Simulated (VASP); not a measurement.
# HgS (F-43m) in VASP: a series of runs

The runs below take HgS through single point, with LDA, PBE.

Program: VASP 6.6.1. These are calculated values, not measurements. Logs are shortened: lines on timing, memory, paths and dates and some standing lists are left out, and cuts for length are marked.

**1. The structure**

It takes space group F-43m (No. 216, cubic). The conventional cell has a = 5.852 Å, b = 5.852 Å, c = 5.852 Å, α = 90.00°, β = 90.00°, γ = 90.00°. Hg (site symmetry -43m) is surrounded by 4 S at 2.53 Å. Around S (site symmetry -43m) lie 4 Hg at 2.53 Å.

Measurements of this composition are mostly on another form, of space group No. 152.

**2. Single point, LDA**

Contents of run.py:

```python
from ase.calculators.vasp import Vasp
from ase.dft.bandgap import bandgap
from ase.io import read

atoms = read('HgS.cif')
calc = Vasp(
    directory='calc',
    xc='lda',
    pp='LDA',
    setups='recommended',
    pp_version='54',
    prec='Accurate',
    encut=520,
    ediff=1e-07,
    ismear=0,
    sigma=0.02,
    lreal=False,
    lasph=True,
    nelm=100,
    algo='Normal',
    isif=2,
    lwave=False,
    lcharg=False,
    kpts=[8, 8, 8],
    gamma=True,
)
atoms.calc = calc

print('energy (eV):', atoms.get_potential_energy())
print('free energy (eV):', atoms.get_potential_energy(force_consistent=True))
print('forces (eV/A):')
print(atoms.get_forces())
print('stress (eV/A^3, Voigt):', atoms.get_stress())
print('Fermi level (eV):', calc.get_fermi_level())
gap, top, bottom = bandgap(calc)
print('band gap (eV):', gap, 'from (spin, k, band)', top, 'to', bottom)
```

Contents of HgS.cif:

```cif
data_HgS
_cell_length_a 4.13777675
_cell_length_b 4.13777675
_cell_length_c 4.13777675
_cell_angle_alpha 60.00000000
_cell_angle_beta 60.00000000
_cell_angle_gamma 60.00000000
_space_group_name_H-M_alt 'P1'
_space_group_name_Hall 'P 1'
_space_group_IT_number 1
loop_
_space_group_symop_operation_xyz
'x,y,z'
loop_
_atom_site_label
_atom_site_type_symbol
_atom_site_symmetry_multiplicity
_atom_site_Wyckoff_symbol
_atom_site_fract_x
_atom_site_fract_y
_atom_site_fract_z
_atom_site_occupancy
Hg1 Hg 1 a 0.0000000000 0.0000000000 0.0000000000 1
S1 S 1 a 0.7500000000 0.7500000000 0.7500000000 1
```

Potentials or basis: VASP PAW LDA potentials, release 54 (Hg, S).

The run is started by

```bash
> python run.py
```

The log of the run:

```text
energy (eV): -5.97578581
free energy (eV): -5.97581594
forces (eV/A):
[[-0. -0. -0.]
 [ 0.  0.  0.]]
stress (eV/A^3, Voigt): [ 0.0047926  0.0047926  0.0047926 -0.         0.         0.       ]
Fermi level (eV): 1.96243083
band gap (eV): 0.0 from (spin, k, band) (None, None, None) to (None, None, None)
```

OUTCAR:

```text
ENCUT = 520.000000
   EDIFF = 1.00e-07
   PREC = Accurate
   ISIF = 2
   ISMEAR = 0
   NELM = 100
   LASPH = .TRUE.
   LREAL = .FALSE.

 ion  position               nearest neighbor table
   1  0.000  0.000  0.000-   2 2.53   2 2.53   2 2.53   2 2.53
   2  0.750  0.750  0.750-   1 2.53   1 2.53   1 2.53   1 2.53

  LATTYP: Found a face centered cubic cell.
 ALAT       =     5.8516999979

  Lattice vectors:

 A1 = (   4.1377767500,   0.0000000000,   0.0000000000)
 A2 = (   2.0688883750,   3.5834197807,   0.0000000000)
 A3 = (   2.0688883750,   1.1944732602,   3.3784805690)

Analysis of symmetry for initial positions (statically):
=====================================================================
 Subroutine PRICEL returns:
 Original cell was already a primitive cell.

 Routine SETGRP: Setting up the symmetry group for a
 face centered cubic supercell.

 Subroutine GETGRP returns: Found 24 space group operations
 (whereof 24 operations were pure point group operations)
 out of a pool of 48 trial point group operations.

The static configuration has the point symmetry T_d .

Analysis of symmetry for dynamics (positions and initial velocities):
=====================================================================
 Subroutine PRICEL returns:
 Original cell was already a primitive cell.

 Routine SETGRP: Setting up the symmetry group for a
 face centered cubic supercell.

 Subroutine GETGRP returns: Found 24 space group operations
 (whereof 24 operations were pure point group operations)
 out of a pool of 48 trial point group operations.

The dynamic configuration has the point symmetry T_d .

 Subroutine INISYM returns: Found 24 space group operations
 (whereof 24 operations are pure point group operations),
 and found     1 'primitive' translations

----------------------------------------------------------------------------------------

                                     Primitive cell

  volume of cell :      50.0941

  direct lattice vectors                    reciprocal lattice vectors
     4.137776750  0.000000000  0.000000000     0.241675678 -0.139531518 -0.098663682
     2.068888375  3.583419781  0.000000000     0.000000000  0.279063035 -0.098663682
     2.068888375  1.194473260  3.378480569     0.000000000  0.000000000  0.295991047

  length of vectors
     4.137776750  4.137776750  4.137776750     0.295991047  0.295991047  0.295991047

  position of ions in fractional coordinates (direct lattice)
     0.000000000  0.000000000  0.000000000
     0.750000000  0.750000000  0.750000000

  ion indices of the primitive-cell ions
   primitive index   ion index
                 1           1
                 2           2

----------------------------------------------------------------------------------------

 KPOINTS: KPOINTS created by Atomic Simulation Env

Automatic generation of k-mesh.
 Grid dimensions read from file:
 generate k-points for:    8    8    8

 Generating k-lattice:

[... 23 lines left out ...]
  0.125000  0.125000 -0.000000      6.000000
[... 16 lines left out ...]
  0.500000  0.250000  0.125000     48.000000
 -0.375000  0.250000  0.125000     24.000000
 [... further k-points ...]
   k-points           NKPTS =     29   k-points in BZ     NKDIM =     29   number of bands    NBANDS=     13
   number of dos      NEDOS =    301   number of ions     NIONS =      2
   total plane-waves  NPLWV =  32768
   dimension x,y,z NGX =    32 NGY =   32 NGZ =   32
   dimension x,y,z NGXF=    64 NGYF=   64 NGZF=   64
   ions per type =               1   1
   NGX,Y,Z   is equivalent  to a cutoff of  12.86, 12.86, 12.86 a.u.
   NGXF,Y,Z  is equivalent  to a cutoff of  25.71, 25.71, 25.71 a.u.
 SYSTEM =  unknown system
   PREC   = accura    normal or accurate (medium, high low for compatibility)
   ISTART =      0    job   : 0-new  1-cont  2-samecut
   ICHARG =      2    charge: 1-file 2-atom 10-const
   ISPIN  =      1    spin polarized calculation?
   LNONCOLLINEAR =      F non collinear calculations
   LSORBIT =      F    spin-orbit coupling
   LASPH  =      T    aspherical Exc in radial PAW
   ENCUT  =  520.0 eV  38.22 Ry    6.18 a.u.   7.69  7.69  7.69*2*pi/ulx,y,z
   NELM   =    100;   NELMIN=  2; NELMDL= -5     # of ELM steps
   EDIFF  = 0.1E-06   stopping-criterion for ELM
   LREAL  =      F    real-space projection
   EDIFFG = 0.1E-05   stopping-criterion for IOM
   NSW    =      0    number of steps for IOM
   IBRION =     -1    ionic relax: 0-MD 1-quasi-New 2-CG
   NFREE  =      0    steps in history (QN), initial steepest desc. (CG)
   ISIF   =      2    stress and relaxation
   ISYM   =      2    0-nonsym 1-usesym 2-fastsym
   POTIM  = 0.5000    time-step for ionic-motion
   TEBEG  =    0.0;   TEEND  =   0.0 temperature during run
   PSTRESS=    0.0 pullay stress
   NELECT =      18.0000    total number of electrons
   NUPDOWN=      -1.0000    fix difference up-down
   EMIN   =  10.00;   EMAX   =-10.00  energy-range for DOS
   EFERMI =   0.00;   METHOD = LEGACY
   ISMEAR =     0;   SIGMA  =   0.02  broadening in eV -4-tet -1-fermi 0-gaus
   EFERMI_NEDOS =   21; number of points for ismear=-14 and -15
   IALGO  =     38    algorithm
   IMIX   =      4    mixing-type and parameters
     AMIX     =   0.40;   BMIX     =  1.00
     AMIX_MAG =   1.60;   BMIX_MAG =  1.00
  volume/ion in A,a.u.               =      25.05       169.03
  Fermi-wavevector in a.u.,A,eV,Ry     =   1.163868  2.199391 18.430288  1.354588
  Thomas-Fermi vector in A             =   2.300412
   LORBIT       =      0    0 simple, 1 ext, 2 COOP (PROOUT), +10 PAW based schemes
   GGA     = CA    functional components
   LHFCALC =     F    Hartree Fock is set to
   AEXX    =    0.0000 exact exchange contribution
   IVDW    =     0    specifies the selected vdW correction
   LEPSILON=     F    determine dielectric tensor
   LRPA    =     F    only Hartree local field effects (RPA)
 non-spin polarized calculation
 Gauss-broadening in eV      SIGMA  =   0.02
  energy-cutoff  :      520.00
  volume of cell :       50.09
 maximum number of plane-waves:      1365
   NGX = 15   NGY = 15   NGZ = 15

 number of electron      17.9999999 magnetization

 Free energy of the ion-electron system (eV)
  ---------------------------------------------------
  ext. energy  EPLUGINS =         0.00000000
  ---------------------------------------------------
  free energy    TOTEN  =        -5.97581594 eV

  energy without entropy =       -5.97575568  energy(sigma->0) =       -5.97578581

 E-fermi :   1.9624     XC(G=0):  -9.7130

 val. band max:        1.9563395627   @ k =   0.0000   0.0000   0.0000
 cond. band min:       2.6586752012   @ k =   0.1250  -0.0000  -0.0000
 fundamental gap:      0.7023356385
 Fermi energy:         1.9624308286

 k-point     1 :       0.0000    0.0000    0.0000
  band No.  band energies     occupation
      1     -11.3069      2.00000
      2      -5.2113      2.00000
      3      -5.2113      2.00000
      4      -5.2113      2.00000
      5      -4.2978      2.00000
      6      -4.2978      2.00000
      7       1.3339      2.00000
      8       1.9563      1.33334
      9       1.9563      1.33334
     10       1.9563      1.33333
     11       7.8343      0.00000
     12       7.8343      0.00000
     13       7.8343      0.00000
[... 354 lines left out ...]
  band No.  band energies     occupation
      1     -10.6530      2.00000
      2      -4.9547      2.00000
      3      -4.8732      2.00000
      4      -4.3820      2.00000
      5      -4.2701      2.00000
      6      -3.8451      2.00000
      7      -3.2717      2.00000
      8      -0.4001      2.00000
      9       0.4411      2.00000
     10       4.8358      0.00000
     11       7.3950      0.00000
     12       8.3967      0.00000
     13       9.8319      0.00000

 [... further k-points ...]

------------------------ aborting loop because EDIFF is reached ----------------------------------------

  FORCE on cell =-STRESS in cart. coord.  units (eV):
  Direction    XX          YY          ZZ          XY          YZ          ZX
  --------------------------------------------------------------------------------------
  -------------------------------------------------------------------------------------
  Total       -0.2400807     -0.2400807     -0.2400807     -0.0000000      0.0000000     -0.0000000
  in kB       -7.6785944     -7.6785944     -7.6785944     -0.0000000      0.0000000     -0.0000000
  external PRESSURE =      -7.6785944 kB  Pullay stress =       0.0000000 kB

 VOLUME and BASIS-vectors are now :
 -----------------------------------------------------------------------------
  energy-cutoff  :      520.00
  volume of cell :       50.09
      direct lattice vectors                 reciprocal lattice vectors
     4.137776750  0.000000000  0.000000000     0.241675678 -0.139531518 -0.098663682
     2.068888375  3.583419781  0.000000000     0.000000000  0.279063035 -0.098663682
     2.068888375  1.194473260  3.378480569     0.000000000  0.000000000  0.295991047

 POSITION                                       TOTAL-FORCE (eV/Angst)
 -----------------------------------------------------------------------------------
      0.00000      0.00000      0.00000        -0.000000     -0.000000     -0.000000
      6.20667      3.58342      2.53386         0.000000      0.000000      0.000000
 -----------------------------------------------------------------------------------
    total drift:                                0.000000      0.000000      0.000000

  FREE ENERGIE OF THE ION-ELECTRON SYSTEM (eV)
  ---------------------------------------------------
  free  energy   TOTEN  =        -5.9758159422 eV

  energy  without entropy=       -5.9757556835  energy(sigma->0) =       -5.97578581
```

INCAR:

```text
ENCUT = 520.000000
SIGMA = 0.020000
EDIFF = 1.00e-07
ALGO = Normal
PREC = Accurate
ISIF = 2
ISMEAR = 0
NELM = 100
LASPH = .TRUE.
LCHARG = .FALSE.
LWAVE = .FALSE.
LREAL = .FALSE.
```

It took 9.3 s on 1 thread of Intel Xeon 6975P-C (Granite Rapids), shared host; peak memory 0.16 GiB.

Results:

```
Free energy            : -5.9758 eV
Pressure               : -0.8 GPa
Band gap on the k mesh : none (metal or under the smearing width)
```

Levels at points of the mesh, in eV from the Fermi level:
| k point | band 6 | band 7 | band 8 | band 9 | band 10 | band 11 | band 12 | band 13 |
| --- | --- | --- | --- | --- | --- | --- | --- | --- |
| (0.00, 0.00, 0.00) | -6.26 | -0.63 | -0.01 | -0.01 | -0.01 | 5.87 | 5.87 | 5.87 |
| (0.50, 0.00, 0.00) | -5.85 | -5.63 | -1.00 | -1.00 | 1.44 | 6.62 | 6.62 | 6.70 |
| (0.50, 0.50, 0.00) | -5.83 | -4.95 | -2.38 | -2.38 | 3.11 | 3.19 | 8.26 | 10.07 |

The run has no spin-orbit coupling, so splittings on Hg are missing.

**3. Single point, PBE**

Contents of INCAR:

```
PREC     = Accurate       # precision mode
ENCUT    = 520            # plane-wave cutoff, eV
EDIFF    = 1E-6           # SCF threshold, eV
ISMEAR   = 0              # smearing method
SIGMA    = 0.018000000000000002 # smearing width, eV
LREAL    = False          # projectors in reciprocal space
LASPH    = True           # aspherical terms in the spheres
NELM     = 60             # most SCF steps
ALGO     = Normal         # electronic algorithm
ISIF     = 2              # what is computed and relaxed
LWAVE    = False          # write WAVECAR
LCHARG   = False          # write CHGCAR
GGA      = PE             # functional
```

Contents of KPOINTS:

```
Automatic mesh
0
Gamma
  8 8 8
```

Contents of POSCAR:

```
HgS
1.0
    0.0000000000      2.9258500000      2.9258500000
    2.9258500000      0.0000000000      2.9258500000
    2.9258500000      2.9258500000      0.0000000000
Hg S
1 1
Direct
    0.0000000000      0.0000000000      0.0000000000
    0.7500000000      0.7500000000      0.7500000000
```

Potentials or basis: VASP PAW PBE potentials, release 64 (Hg, S).

The run is started by

```bash
> cat potpaw_PBE.64/Hg/POTCAR potpaw_PBE.64/S/POTCAR > POTCAR
> mpirun -np 1 vasp_std > vasp.out
```

OUTCAR:

```text
PREC = Accurate
   ENCUT = 520
   EDIFF = 1E-6
   ISMEAR = 0
   LREAL = False
   LASPH = True
   NELM = 60
   ISIF = 2
   GGA = PE

 ion  position               nearest neighbor table
   1  0.000  0.000  0.000-   2 2.53   2 2.53   2 2.53   2 2.53
   2  0.750  0.750  0.750-   1 2.53   1 2.53   1 2.53   1 2.53

  LATTYP: Found a face centered cubic cell.
 ALAT       =     5.8517000000

  Lattice vectors:

 A1 = (   0.0000000000,   2.9258500000,   2.9258500000)
 A2 = (   2.9258500000,   0.0000000000,   2.9258500000)
 A3 = (   2.9258500000,   2.9258500000,   0.0000000000)

Analysis of symmetry for initial positions (statically):
=====================================================================
 Subroutine PRICEL returns:
 Original cell was already a primitive cell.

 Routine SETGRP: Setting up the symmetry group for a
 face centered cubic supercell.

 Subroutine GETGRP returns: Found 24 space group operations
 (whereof 24 operations were pure point group operations)
 out of a pool of 48 trial point group operations.

The static configuration has the point symmetry T_d .

[... 174 lines left out ...]
      5      -4.0577      2.00000
      6      -4.0577      2.00000
      7       1.6918      2.00000
      8       2.1374      1.33334
      9       2.1374      1.33333
     10       2.1374      1.33333
     11       8.1617      0.00000
     12       8.1617      0.00000
     13       8.1617      0.00000
[... 354 lines left out ...]
  band No.  band energies     occupation
      1     -10.5199      2.00000
      2      -4.7102      2.00000
      3      -4.6320      2.00000
      4      -4.1342      2.00000
      5      -4.0285      2.00000
      6      -3.6031      2.00000
      7      -3.0155      2.00000
      8      -0.1606      2.00000
      9       0.6493      2.00000
     10       5.1186      0.00000
     11       7.7757      0.00000
     12       8.7778      0.00000
     13      10.1978      0.00000

 [... further k-points ...]

------------------------ aborting loop because EDIFF is reached ----------------------------------------

  FORCE on cell =-STRESS in cart. coord.  units (eV):
  Direction    XX          YY          ZZ          XY          YZ          ZX
  --------------------------------------------------------------------------------------
  -------------------------------------------------------------------------------------
  Total        1.4657794      1.4657794      1.4657794      0.0000000      0.0000000     -0.0000000
  in kB       46.8805845     46.8805845     46.8805845      0.0000000      0.0000000     -0.0000000
  external PRESSURE =      46.8805845 kB  Pullay stress =       0.0000000 kB

 VOLUME and BASIS-vectors are now :
 -----------------------------------------------------------------------------
  energy-cutoff  :      520.00
  volume of cell :       50.09
      direct lattice vectors                 reciprocal lattice vectors
     0.000000000  2.925850000  2.925850000    -0.170890510  0.170890510  0.170890510
     2.925850000  0.000000000  2.925850000     0.170890510 -0.170890510  0.170890510
     2.925850000  2.925850000  0.000000000     0.170890510  0.170890510 -0.170890510

 POSITION                                       TOTAL-FORCE (eV/Angst)
 -----------------------------------------------------------------------------------
      0.00000      0.00000      0.00000        -0.000000     -0.000000     -0.000000
      4.38877      4.38877      4.38877         0.000000      0.000000      0.000000
 -----------------------------------------------------------------------------------
    total drift:                               -0.000000     -0.000000     -0.000000

  FREE ENERGIE OF THE ION-ELECTRON SYSTEM (eV)
  ---------------------------------------------------
  free  energy   TOTEN  =        -4.5012667860 eV

  energy  without entropy=       -4.5012125531  energy(sigma->0) =       -4.50123967
```

OSZICAR:

```text
N       E                     dE             d eps       ncg     rms          rms(c)
DAV:   1     0.116201523143E+03    0.11620E+03   -0.88294E+03   754   0.125E+03
DAV:   2     0.162262267678E+00   -0.11604E+03   -0.11002E+03   844   0.287E+02
DAV:   3    -0.491296383948E+01   -0.50752E+01   -0.50543E+01   899   0.622E+01
DAV:   4    -0.495224868363E+01   -0.39285E-01   -0.39278E-01   834   0.571E+00
DAV:   5    -0.495283600061E+01   -0.58732E-03   -0.58731E-03   894   0.699E-01    0.107E+01
DAV:   6    -0.451147341006E+01    0.44136E+00   -0.92888E-01  1121   0.151E+01    0.810E+00
DAV:   7    -0.450366966458E+01    0.78037E-02   -0.19595E-01   774   0.369E+00    0.364E+00
DAV:   8    -0.450164803903E+01    0.20216E-02   -0.22923E-02   819   0.228E+00    0.304E-01
DAV:   9    -0.450126636974E+01    0.38167E-03   -0.36336E-03   844   0.106E+00    0.111E-01
DAV:  10    -0.450126281037E+01    0.35594E-05   -0.30929E-04   809   0.257E-01    0.667E-02
DAV:  11    -0.450126739762E+01   -0.45873E-05   -0.29529E-05   844   0.459E-02    0.720E-02
DAV:  12    -0.450126678597E+01    0.61166E-06   -0.52539E-07   487   0.772E-03
   1 F= -.45012668E+01 E0= -.45012397E+01  d E =-.542328E-04
```

It took 16 s on 1 thread of AMD EPYC 7R13 (Zen 3), shared host; peak memory 0.15 GiB.

What came out:

- Free energy: -4.5013 eV
- Pressure: 4.7 GPa
- Band gap on the k mesh: none (metal or under the smearing width)

Spin-orbit coupling is left out, which matters for the levels of Hg.
